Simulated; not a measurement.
All numbers below come from DFT PBE, scalar-relativistic, plane waves, PAW. Settings: cutoff 420 eV, Γ-centred meshes spaced at most about 0.3 Å⁻¹, and about 0.25 Å⁻¹ or finer for metals (2π included), Gaussian smearing. No spin polarisation.

All energies are static (0 K, no zero-point motion).

Compare these two cells of TiTeSe, each relaxed at this level.

A.

Space group P3m1 (No. 156). a = 3.650 Å, b = 3.650 Å, c = 6.941 Å, α = 90.00°, β = 90.00°, γ = 120.00°
```tsv
atom	site	symmetry	x	y	z
Ti	1a	3m.	0.0000	0.0000	0.9794
Te	1c	3m.	0.6667	0.3333	0.2462
Se	1b	3m.	0.3333	0.6667	0.7744
```

B.

Space group P4/mmm (No. 123). a = 3.986 Å, b = 3.986 Å, c = 4.859 Å, α = 90.00°, β = 90.00°, γ = 90.00°
| atom | site | symmetry | x | y | z |
| --- | --- | --- | --- | --- | --- |
| Ti | 1a | 4/mmm | 0.0000 | 0.0000 | 0.0000 |
| Te | 1c | 4/mmm | 0.5000 | 0.5000 | 0.0000 |
| Se | 1b | 4/mmm | 0.0000 | 0.0000 | 0.5000 |

Question: Which would you expect to be lower, and how large is the difference?

Answer: A is lower, by 0.39 eV/atom. A has Te and Se ordered on cadmium iodide sites, space group P3m1 (No. 156), 26.7 Å³/atom and no gap on its mesh; B has space group P4/mmm (No. 123), 25.7 Å³/atom and no gap. In A, around Ti lie 3 Se at 2.54 Å and 3 Te at 2.81 Å; Te has 3 Ti at 2.81 Å; Se has 3 Ti at 2.54 Å. In B, around Ti lie 2 Se at 2.43 Å and 4 Te at 2.82 Å; Te has 4 Ti at 2.82 Å; Se is surrounded by 2 Ti at 2.43 Å. Origin: A, reached from a Materials Project cell; B, invented.

Weakly bound directions are ill-defined at this level, which has no dispersion term (P3m1), and this can change margins and order among such cells. These runs have no spin–orbit coupling, which can matter for Te. Cells relaxed within their symmetry can be saddle points.
